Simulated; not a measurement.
GaAsO4: do the settings matter for the field gradients?

Cell: a refined structure from the COD.

Space group P3_121 (No. 152); a = 5.0070, c = 11.3910 Å, γ = 120.00°.

```csv
site,Wyckoff,site symmetry,x,y,z
Ga,3a,.2.,0.4523,0.0000,0.3333
As,3b,.2.,0.4496,0.0000,0.8333
O7,6c,1,0.4000,0.3150,0.3838
O13,6c,1,0.4000,0.2930,0.8720
```

One atom of each set is listed.

Reference run. Computed with an electronic-structure code: DFT, PBE, plane waves and PAW, scalar-relativistic, 420 eV cutoff, Γ-centred 5×5×2 k-points, Fermi–Dirac smearing 0.02 eV.

**Question.** The input is changed as follows: `total_charge`: not typed → -6; `scf.max_iter`: not typed → 80. What happens to V_zz (10²¹ V/m²) and η?

**Answer.** 

```json
{"site": "Ga", "V_zz reference": "2.18", "η reference": "0.93", "V_zz changed": "-1.67", "η changed": "0.96"}
{"site": "As", "V_zz reference": "-1.54", "η reference": "0.28", "V_zz changed": "-1.01", "η changed": "0.72"}
{"site": "O7", "V_zz reference": "13.70", "η reference": "0.47", "V_zz changed": "9.79", "η changed": "0.23"}
{"site": "O13", "V_zz reference": "13.60", "η reference": "0.42", "V_zz changed": "9.89", "η changed": "0.18"}
```

The largest change of V_zz along a kept axis is on O7, from 13.70 to 9.79. In per cent, |V_zz| changes by -34 on As, -29 to -27 on O (all sites that start above 0.5, bar those whose gradient vanishes or changes sign or whose main axis turns by over 40°). Where |V_zz| stays above 0.1 and the axes keep their order, η moves most on O7, from 0.47 to 0.23. On As V_xx and V_yy change places (or their axes turn by over 50°), so the two values of η hide a larger change. On Ga the largest principal value lies along another axis in the second run, so the two V_zz can't be compared directly. The changed cell holds a charge of -6 on a uniform background, so it isn't the neutral crystal. At these positions the changed run has forces up to 4.7 eV/Å, so its atoms aren't at their own equilibrium. SCF iterations: 7 and 9. The changed input holds a charge that the system can't hold, so its numbers aren't properties of the crystal.

On the reference run: The calculated pressure of 9 GPa (PBE) comes largely from the unrelaxed atoms: it is 2.5 GPa once they are relaxed in the same cell. The largest force is 1.0 eV/Å, so the atoms aren't at the calculated equilibrium and relaxing them would move these values.

Cost: 3 timed runs behind this (inputs of 18 atoms) took 34 s to 1.9 min of wall time each, on one thread of Arm Neoverse V2. Launch command: `dft run input.yaml --threads 1 --pin off --max-ram 2560MiB --backend cpu --events-out ev --progress --plain --runs-dir out`. The hosts were shared with other jobs. The program was a development build.
